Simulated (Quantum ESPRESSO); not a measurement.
# TaRu (Cmmm) in Quantum ESPRESSO: notebook

The runs below take TaRu through phonons, with PBEsol, PBE.

Everything below comes from runs of Quantum ESPRESSO 7.5. Logs are shortened: lines on timing, memory, paths and dates and some standing lists are left out, and cuts for length are marked.

## (1) The structure

Symmetry: Cmmm, No. 65, orthorhombic system. Conventional cell: a = 3.308 Å, b = 4.683 Å, c = 4.162 Å, α = 90.00°, β = 90.00°, γ = 90.00°. Ta (site symmetry mmm) is surrounded by 4 Ru at 2.66 Å and 4 Ta at 2.87 Å. Ru (site symmetry mmm) is surrounded by 4 Ta at 2.66 Å and 4 Ru at 2.87 Å.

The cell comes from a database or a generator and needn't be the stable form of this composition.

## (2) Phonons, PBEsol

The input, pw.in:

```
&CONTROL
  calculation = 'scf'
  prefix = 'pwscf'
  outdir = './tmp'
  pseudo_dir = './pseudo'
  tprnfor = .true.
  tstress = .true.
  disk_io = 'low'
/
&SYSTEM
  ibrav = 0
  celldm(1) = 8
  nat = 2
  ntyp = 2
  ecutwfc = 56
  ecutrho = 448
  nbnd = 22
  occupations = 'smearing'
  smearing = 'gaussian'
  degauss = 0.00999582
/
&ELECTRONS
  conv_thr = 4d-10
  electron_maxstep = 120
  mixing_beta = 0.5
/
ATOMIC_SPECIES
Ta   180.9479 ta_pbesol_v1.uspp.F.UPF
Ru   101.0700 ru_pbesol_v1.2.uspp.F.UPF
CELL_PARAMETERS alat
  0.3907296945898  -0.5531259074829   0.0000000000000
  0.3907296945898   0.5531259074829   0.0000000000000
  0.0000000000000   0.0000000000000   0.9832299356054
ATOMIC_POSITIONS crystal
Ta     0.5000000000    0.5000000000    0.5000000000
Ru     0.0000000000    0.0000000000    0.0000000000
K_POINTS automatic
8 8 6 0 0 0
```

The input, relax.in:

```
&CONTROL
  calculation = 'vc-relax'
  prefix = 'pwscf'
  outdir = './tmp'
  pseudo_dir = './pseudo'
  tprnfor = .true.
  tstress = .true.
  disk_io = 'low'
  nstep = 40
  forc_conv_thr = 0.0001
  etot_conv_thr = 1d-06
/
&SYSTEM
  ibrav = 0
  celldm(1) = 8
  nat = 2
  ntyp = 2
  ecutwfc = 56
  ecutrho = 448
  nbnd = 22
  occupations = 'smearing'
  smearing = 'gaussian'
  degauss = 0.00999582
/
&ELECTRONS
  conv_thr = 4d-10
  electron_maxstep = 120
  mixing_beta = 0.5
/
&IONS
  ion_dynamics = 'bfgs'
/
&CELL
  cell_dynamics = 'bfgs'
  press = 0
  press_conv_thr = 0.2
/
ATOMIC_SPECIES
Ta   180.9479 ta_pbesol_v1.uspp.F.UPF
Ru   101.0700 ru_pbesol_v1.2.uspp.F.UPF
CELL_PARAMETERS alat
  0.3907296945898  -0.5531259074829   0.0000000000000
  0.3907296945898   0.5531259074829   0.0000000000000
  0.0000000000000   0.0000000000000   0.9832299356054
ATOMIC_POSITIONS crystal
Ta     0.5000000000    0.5000000000    0.5000000000
Ru     0.0000000000    0.0000000000    0.0000000000
K_POINTS automatic
8 8 6 0 0 0
```

The input, scf2.in:

```
&CONTROL
  calculation = 'scf'
  prefix = 'pwscf'
  outdir = './tmp'
  pseudo_dir = './pseudo'
  tprnfor = .true.
  tstress = .true.
  disk_io = 'low'
/
&SYSTEM
  ibrav = 0
  celldm(1) = 8
  nat = 2
  ntyp = 2
  ecutwfc = 56
  ecutrho = 448
  nbnd = 22
  occupations = 'smearing'
  smearing = 'gaussian'
  degauss = 0.00999582
/
&ELECTRONS
  conv_thr = 1d-13
  electron_maxstep = 120
  mixing_beta = 0.5
  startingpot = 'file'
  startingwfc = 'file'
/
ATOMIC_SPECIES
Ta   180.9479 ta_pbesol_v1.uspp.F.UPF
Ru   101.0700 ru_pbesol_v1.2.uspp.F.UPF
CELL_PARAMETERS alat
  0.3879097899921  -0.5424175392213   0.0000000000000
  0.3879097899921   0.5424175392213   0.0000000000000
  0.0000000000000   0.0000000000000   0.9724747225449
ATOMIC_POSITIONS crystal
Ta     0.5000000000    0.5000000000    0.5000000000
Ru     0.0000000000    0.0000000000    0.0000000000
K_POINTS automatic
8 8 6 0 0 0
```

The input, ph.in:

```
phonons of TaRu
&INPUTPH
  prefix = 'pwscf'
  outdir = './tmp'
  tr2_ph = 1d-18
  fildyn = 'dyn'
  niter_ph = 90
  alpha_mix(1) = 0.4
/
0.0000000000 0.0000000000 0.0000000000
```

The input, dynmat.in:

```
&INPUT
  fildyn = 'dyn'
  asr = 'crystal'
  filout = 'dynmat.disp'
  fileig = 'dynmat.eig'
/
```

Potentials or basis: GBRV 1.5 PBEsol.

Run with:

```
OMP_NUM_THREADS=1 pw.x -in pw.in > pw.out
OMP_NUM_THREADS=1 pw.x -in relax.in > relax.out
OMP_NUM_THREADS=1 pw.x -in scf2.in > scf2.out
OMP_NUM_THREADS=1 ph.x -in ph.in > ph.out
OMP_NUM_THREADS=1 dynmat.x -in dynmat.in > dynmat.out
```

pw.out:

```text
This program is part of the open-source Quantum ESPRESSO suite
     for quantum simulation of materials; please cite
[... 9 lines left out ...]
     --------------------
     sticks:   dense  smooth     PW     G-vecs:    dense   smooth      PW
     Sum         981     487    165                34769    12295    2329

     Using Slab Decomposition

     bravais-lattice index     =            0
     lattice parameter (alat)  =       8.0000  a.u.
     unit-cell volume          =     217.5983 (a.u.)^3
     number of atoms/cell      =            2
     number of atomic types    =            2
     number of electrons       =        29.00
     number of Kohn-Sham states=           22
     kinetic-energy cutoff     =      56.0000  Ry
     charge density cutoff     =     448.0000  Ry
     scf convergence threshold =      4.0E-10
     mixing beta               =       0.5000
     number of iterations used =            8  plain     mixing
     Exchange-correlation= SLA  PW   PSX  PSC
                           (   1   4  10   8   0   0   0)

     celldm(1)=   8.000000  celldm(2)=   0.000000  celldm(3)=   0.000000
     celldm(4)=   0.000000  celldm(5)=   0.000000  celldm(6)=   0.000000

     crystal axes: (cart. coord. in units of alat)
               a(1) = (   0.390730  -0.553126   0.000000 )
               a(2) = (   0.390730   0.553126   0.000000 )
               a(3) = (   0.000000   0.000000   0.983230 )

     reciprocal axes: (cart. coord. in units 2 pi/alat)
               b(1) = (  1.279657 -0.903953  0.000000 )
               b(2) = (  1.279657  0.903953 -0.000000 )
               b(3) = ( -0.000000  0.000000  1.017056 )

     PseudoPot. # 1 for Ta read from file:
     ta_pbesol_v1.uspp.F.UPF
     Pseudo is Ultrasoft + core correction, Zval = 13.0
     Generated by new atomic code, or converted to UPF format
     Using radial grid of  921 points,  7 beta functions with:
                l(1) =   0
                l(2) =   0
                l(3) =   1
                l(4) =   1
                l(5) =   2
                l(6) =   2
                l(7) =   3
     Q(r) pseudized with  6 coefficients,  rinner =    1.300   1.300   1.300
                                                       1.300   1.300   1.300
                                                       1.300

     PseudoPot. # 2 for Ru read from file:
     ru_pbesol_v1.2.uspp.F.UPF
     Pseudo is Ultrasoft + core correction, Zval = 16.0
     Generated by new atomic code, or converted to UPF format
     Using radial grid of  967 points,  6 beta functions with:
                l(1) =   0
                l(2) =   0
                l(3) =   1
                l(4) =   1
                l(5) =   2
                l(6) =   2
     Q(r) pseudized with  8 coefficients,  rinner =    1.300   1.300   1.300
                                                       1.300   1.300

     atomic species   valence    mass     pseudopotential
     Ta               13.00   180.94790     Ta( 1.00)
     Ru               16.00   101.07000     Ru( 1.00)

      8 Sym. Ops., with inversion, found

   Cartesian axes

     site n.     atom                  positions (alat units)
         1        Ta     tau(   1) = (   0.3907297   0.0000000   0.4916150  )
         2        Ru     tau(   2) = (   0.0000000   0.0000000   0.0000000  )

     number of k points=    84  Gaussian smearing, width (Ry)=  0.0100
                       cart. coord. in units 2pi/alat
        k(    1) = (   0.0000000   0.0000000   0.0000000), wk =   0.0052083
        k(    2) = (   0.0000000   0.0000000   0.1695093), wk =   0.0104167
        k(    3) = (   0.0000000   0.0000000   0.3390187), wk =   0.0104167
        k(    4) = (   0.0000000   0.0000000  -0.5085280), wk =   0.0052083
        k(    5) = (   0.1599571   0.1129942   0.0000000), wk =   0.0208333
        k(    6) = (   0.1599571   0.1129942   0.1695093), wk =   0.0416667
[... 76 lines left out ...]
        k(   83) = (  -1.2796570   0.0000000   0.3390187), wk =   0.0104167
        k(   84) = (  -1.2796570   0.0000000  -0.5085280), wk =   0.0052083

     Dense  grid:    34769 G-vectors     FFT dimensions: (  40,  40,  54)

     Smooth grid:    12295 G-vectors     FFT dimensions: (  25,  25,  40)

     Initial potential from superposition of free atoms

     starting charge      27.9990, renormalised to      29.0000

     negative rho (up, down):  1.700E-01 0.000E+00
     Starting wfcs are   26 randomized atomic wfcs

     Self-consistent Calculation

     iteration #  1     ecut=    56.00 Ry     beta= 0.50
     Davidson diagonalization with overlap
     ethr =  1.00E-02,  avg # of iterations =  3.2

     negative rho (up, down):  1.699E-01 0.000E+00

     total energy              =    -335.81220274 Ry
     estimated scf accuracy    <       0.78071237 Ry

     iteration #  2     ecut=    56.00 Ry     beta= 0.50
     Davidson diagonalization with overlap
     ethr =  2.69E-03,  avg # of iterations =  2.0
[... 78 lines left out ...]
     iteration # 11     ecut=    56.00 Ry     beta= 0.50
     Davidson diagonalization with overlap
     ethr =  3.52E-12,  avg # of iterations =  2.1

     negative rho (up, down):  1.715E-01 0.000E+00

     End of self-consistent calculation

          k = 0.0000 0.0000 0.0000 (  1567 PWs)   bands (ev):

   -52.1360 -47.4283 -22.2502 -22.0528 -21.8793 -13.9722 -13.5412 -13.3961
    12.2574  15.0327  16.8391  17.8205  18.8776  20.1513  20.1821  21.4696
    22.9351  24.0242  24.2001  26.5068  31.5932  33.0822

          k = 0.0000 0.0000 0.1695 (  1563 PWs)   bands (ev):

   -52.1356 -47.4291 -22.2429 -22.0516 -21.8792 -13.9928 -13.5458 -13.3959
    12.6023  15.1762  16.9588  18.1132  18.9856  19.9578  20.1090  20.7312
    22.4910  23.7511  24.0702  25.5737  32.1273  33.8771
[... 265 lines left out ...]
          k = 0.0000-0.2260 0.3390 (  1541 PWs)   bands (ev):

   -52.1273 -47.4164 -22.2191 -22.0722 -21.9344 -14.0087 -13.6158 -13.5464
    14.0874  15.8158  17.7018  18.4429  18.5890  18.9163  19.9070  20.2281
    21.7167  22.8025  23.6091  24.4534  34.0056  36.4641

          k = 0.0000-0.2260-0.5085 (  1546 PWs)   bands (ev):

   -52.1269 -47.4171 -22.2123 -22.0710 -21.9345 -14.0277 -13.6206 -13.5459
    14.8539  15.6655  17.8607  18.4157  19.0469  19.1804  19.2014  20.1404
    21.1021  22.5897  22.7500  24.2633  35.5928  35.7366

          k = 0.6398 0.0000 0.0000 (  1553 PWs)   bands (ev):

   -52.1051 -47.3750 -22.1893 -22.1876 -22.0603 -13.9706 -13.9412 -13.8788
    15.9412  17.3872  17.4518  17.6831  17.9441  20.2851  20.3707  20.8709
    21.5263  23.2596  24.7174  28.2522  30.7773  32.2895
[... 103 lines left out ...]
          k = 0.0000-0.4520 0.3390 (  1543 PWs)   bands (ev):

   -52.1092 -47.3820 -22.1970 -22.1271 -22.0659 -13.9484 -13.8980 -13.7597
    15.4184  16.5415  17.1223  18.1097  18.1195  18.9346  19.9923  21.5780
    22.0842  23.1788  23.2569  25.2822  34.7025  34.8860

          k = 0.0000-0.4520-0.5085 (  1538 PWs)   bands (ev):

   -52.1089 -47.3826 -22.1918 -22.1258 -22.0659 -13.9638 -13.8981 -13.7649
    15.9833  16.5557  17.6104  18.1948  18.7767  18.8979  18.9196  21.3967
    22.0455  22.0964  23.1021  24.9367  34.5475  35.5764

          k = 0.9597-0.0000 0.0000 (  1532 PWs)   bands (ev):

   -52.0893 -47.3434 -22.2149 -22.1936 -22.1739 -14.2214 -13.9954 -13.8680
    15.8682  16.0173  16.1115  16.7710  18.9433  21.7403  22.0420  22.9371
    23.4520  23.7108  25.4946  27.4546  29.3497  33.0070
[... 7 lines left out ...]
          k = 0.9597-0.0000 0.3390 (  1532 PWs)   bands (ev):

   -52.0889 -47.3438 -22.2215 -22.1918 -22.1765 -14.2263 -13.9876 -13.8670
    16.3829  16.4914  16.7821  17.7788  17.9103  19.2095  21.5506  21.7649
    23.8601  23.8774  27.8603  29.0551  29.7642  30.2617

          k = 0.9597-0.0000-0.5085 (  1554 PWs)   bands (ev):

   -52.0888 -47.3440 -22.2225 -22.1912 -22.1786 -14.2279 -13.9820 -13.8697
    16.9341  17.1270  17.2021  17.2994  17.6707  18.1198  21.4245  21.8404
    23.7161  23.9050  28.4236  28.7270  30.2856  30.8346

          k =-0.1600-0.7910 0.0000 (  1533 PWs)   bands (ev):

   -52.0873 -47.3382 -22.2373 -22.1907 -22.1774 -14.3038 -13.9347 -13.8424
    15.3071  15.4261  15.6745  16.5263  19.6972  21.5118  22.3327  23.3828
    24.0096  24.7506  26.3133  27.9514  29.8863  31.3390
[... 31 lines left out ...]
          k = 0.0000-0.6780 0.3390 (  1545 PWs)   bands (ev):

   -52.0910 -47.3475 -22.1950 -22.1815 -22.1743 -14.2349 -13.8996 -13.8884
    16.1253  16.3205  16.4534  17.7489  18.0960  20.1602  20.4860  22.4689
    22.7044  24.4438  24.9968  26.2384  31.5540  33.4688

          k = 0.0000-0.6780-0.5085 (  1542 PWs)   bands (ev):

   -52.0908 -47.3479 -22.1945 -22.1801 -22.1703 -14.2362 -13.9052 -13.9020
    16.6578  16.6725  17.2284  17.3415  18.5194  19.2609  20.1506  21.6366
    22.1562  24.6815  24.9288  25.8784  32.0580  33.8849

          k =-1.2797 0.0000 0.0000 (  1502 PWs)   bands (ev):

   -52.0843 -47.3318 -22.2501 -22.2084 -22.1757 -14.3632 -13.9393 -13.8251
    14.9803  15.1271  15.3977  16.3883  20.9939  21.5778  22.3722  23.5595
    24.5088  25.7477  27.0407  28.0078  29.1822  30.0556

          k =-1.2797 0.0000 0.1695 (  1530 PWs)   bands (ev):

   -52.0840 -47.3322 -22.2493 -22.2069 -22.1720 -14.3655 -13.9451 -13.8381
    15.3111  15.3712  15.5977  16.7111  20.0086  21.5898  21.7143  24.0378
    24.1014  24.6608  27.0118  29.1897  29.1919  29.6052

          k =-1.2797 0.0000 0.3390 (  1534 PWs)   bands (ev):

   -52.0835 -47.3331 -22.2477 -22.2039 -22.1648 -14.3702 -13.9565 -13.8640
    15.9749  16.1643  16.1789  17.6024  18.5470  20.2951  21.6139  21.9087
    22.9088  26.3458  26.9538  28.2837  29.0826  30.8152

          k =-1.2797 0.0000-0.5085 (  1544 PWs)   bands (ev):

   -52.0832 -47.3335 -22.2469 -22.2024 -22.1611 -14.3725 -13.9623 -13.8770
    16.3755  16.8258  16.8637  17.5443  18.4166  19.3871  20.6337  21.6262
    22.2139  26.9248  27.2851  28.0074  28.8395  30.7852

     the Fermi energy is    20.4785 ev

!    total energy              =    -336.01599853 Ry
     estimated scf accuracy    <          3.3E-10 Ry
     smearing contrib. (-TS)   =      -0.00163753 Ry
     internal energy E=F+TS    =    -336.01436100 Ry

     The total energy is F=E-TS. E is the sum of the following terms:
     one-electron contribution =     -60.01465281 Ry
     hartree contribution      =      47.16626880 Ry
     xc contribution           =     -67.76012749 Ry
     ewald contribution        =    -255.40584950 Ry

     convergence has been achieved in  11 iterations

     negative rho (up, down):  1.715E-01 0.000E+00

     Forces acting on atoms (cartesian axes, Ry/au):

     atom    1 type  1   force =     0.00000000    0.00000000    0.00000000
     atom    2 type  2   force =     0.00000000    0.00000000    0.00000000

     Total force =     0.000000     Total SCF correction =     0.000000

     Computing stress (Cartesian axis) and pressure

     negative rho (up, down):  1.715E-01 0.000E+00
          total   stress  (Ry/bohr**3)                   (kbar)     P=      -89.69
  -0.00056008   0.00000000   0.00000000          -82.39        0.00        0.00
   0.00000000  -0.00065019   0.00000000            0.00      -95.65        0.00
   0.00000000   0.00000000  -0.00061884            0.00        0.00      -91.03

=------------------------------------------------------------------------------=
   JOB DONE.
=------------------------------------------------------------------------------=
```

Run time: 7.3 min. Hardware: 1 thread of AMD EPYC 9R45 (Zen 5), shared host; peak memory 0.31 GiB.

What came out:

| Quantity | Value |
| --- | --- |
| Free energy | -4571.7657 eV |
| Relaxed volume | 15.52 Å³/atom |
| Relaxed cell | a = 2.823 Å, b = 2.823 Å, c = 4.117 Å, α = 90.00°, β = 90.00°, γ = 108.86° |
| Space group after relaxing (to 0.05 Å) | Cmmm (No. 65) |
| Pressure after relaxing | 0.0 GPa |
| Band gap on the k mesh | none (metal or under the smearing width) |
| Highest phonon frequency at Γ | 214 cm⁻¹ |

The path:
| step | energy change (eV) | largest force (eV/Å) | pressure (GPa) | volume (Å³) |
| --- | --- | --- | --- | --- |
| 1 | 0.0000 | 0.0000 | -8.97 | 32.24 |
| 2 | -0.0320 | 0.0000 | 2.47 | 30.79 |
| 3 | -0.0350 | 0.0000 | -0.11 | 31.07 |
| 4 | -0.0353 | 0.0000 | -0.14 | 31.07 |
| 5 | -0.0354 | 0.0000 | -0.01 | 31.05 |
| 6 | -0.0354 | 0.0000 | 0.00 | 31.04 |
| 7 | -0.0354 | 0.0000 | 0.01 | 31.04 |
| 8 | -0.0354 | 0.0000 | 0.01 | 31.04 |
| 9 | -0.0354 | 0.0000 | 0.01 | 31.05 |
| 10 | -0.0354 | 0.0000 | 0.01 | 31.05 |
| 11 | -0.0354 | 0.0000 | 0.01 | 31.05 |

Final structure:
```cif
data_structure
_symmetry_space_group_name_H-M 'P 1'
_symmetry_Int_Tables_number 1
_cell_length_a 2.8231
_cell_length_b 2.8231
_cell_length_c 4.1169
_cell_angle_alpha 90.000
_cell_angle_beta 90.000
_cell_angle_gamma 108.859
_cell_volume 31.05
loop_
_atom_site_label
_atom_site_type_symbol
_atom_site_fract_x
_atom_site_fract_y
_atom_site_fract_z
_atom_site_occupancy
Ta1 Ta 0.50000 0.50000 0.50000 1
Ru1 Ru 0.00000 0.00000 0.00000 1
```

Levels at points of the mesh, in eV from the Fermi level:
```csv
k point,band 10,band 11,band 12,band 13,band 14,band 15,band 16,band 17,band 18,band 19
"(0.00, 0.00, 0.00)",-5.69,-3.89,-2.73,-1.57,-0.40,-0.32,1.09,2.60,3.81,3.93
"(0.00, 0.00, -0.50)",-5.36,-3.23,-1.92,-1.49,-1.02,-0.65,-0.48,0.04,2.49,2.84
"(0.00, -0.50, 0.00)",-4.12,-3.18,-2.68,-1.98,-1.58,-0.72,0.00,3.04,3.71,4.02
"(0.00, -0.50, -0.50)",-5.46,-3.53,-3.13,-0.33,0.62,0.93,1.37,2.49,3.79,4.29
"(-0.50, -0.50, 0.00)",-5.62,-5.34,-4.30,0.72,1.25,2.01,3.26,4.30,5.48,7.00
"(-0.50, -0.50, -0.50)",-3.84,-3.73,-3.04,-2.16,-1.10,0.09,1.30,1.84,6.88,7.29
```

Phonon frequencies in cm⁻¹ (negative: imaginary):
| q point | frequencies |
| --- | --- |
| (0.000, 0.000, 0.000) | -4 -4 -4 134 142 214 |

Optical modes at Γ, degenerate ones joined:
```
cm⁻¹  components  symmetry  active in
 134           1       B3u         IR
 142           1       B2u         IR
 214           1       B1u         IR
```

Caveat: the mesh is thin for the phonons of a metal. The run has no spin-orbit coupling, so splittings on Ta are missing.

(Part 1 of 2 ends here.)
